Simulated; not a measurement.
# WO3 — ¹⁷O NMR of the central transition

Cell: a measured structure from the Crystallography Open Database (COD), its atoms then relaxed with PBE in this cell.

Space group P6/mmm (No. 191); a = 7.2980, c = 3.8990 Å, γ = 120.00°.

```
site  Wyckoff  site symmetry       x       y       z
   W       3f            mmm  0.5000  0.0000  0.0000
  O4       3g            mmm  0.5000  0.0000  0.5000
  O7       6l            mm2  0.2116  0.4231  0.0000
```

One atom of each set is listed.

All values are calculated (DFT, PBE, plane waves and PAW, scalar-relativistic, 420 eV cutoff, Γ-centred 4×4×6 k-points, Fermi–Dirac smearing 0.02 eV), not measured.

¹⁷O has I = 5/2 and Q = -25.58 mb (Pyykkö 2018); at 16.4 T its Larmor frequency is ν₀ = 94.7 MHz. Only the quadrupole interaction is simulated: positions count from each site's isotropic chemical shift, and J coupling is left out, as are shift anisotropy and dipolar coupling, which fast spinning averages.

Task: What does the ¹⁷O spectrum (fast magic-angle spinning) show for each site?

Result: 

```tsv
site	first shell	C_Q (MHz)	η	P_Q (MHz)	δ_QIS (ppm)	breadth (kHz)
O4	2 W at 1.95 Å, angle 180°	-2.74	0.02	2.74	-5.03	1.03
O7	2 W at 1.89 Å, angle 150°	-1.23	0.14	1.24	-1.03	0.217
```

δ_QIS = −(ν_Q²/30ν₀²)[I(I+1) − 3/4](1 + η²/3) × 10⁶ ppm with ν_Q = 3|C_Q|/[2I(2I−1)]; it falls as 1/B₀² in ppm, and the breadth as 1/B₀ in kHz.

At O4 V_zz points along the line of its two bonds (within 1°). At O7 V_zz runs parallel to the line that joins its two neighbours (within 1°).

At this cell the PBE pressure is 3.0 GPa (principal stresses up to 9 GPa in size), so it isn't the equilibrium cell of PBE. Without spin–orbit coupling the gradients at and beside W can be off by some per cent, at some sites by more.

The run behind this (12 atoms in its input) took 19 s of wall time on one thread of Arm Neoverse V2. The command was `dft run input.yaml --threads 1 --pin off --max-ram 2560MiB --backend cpu --events-out ev --progress --plain --runs-dir out`. The host was shared with other jobs. The program was a development build.
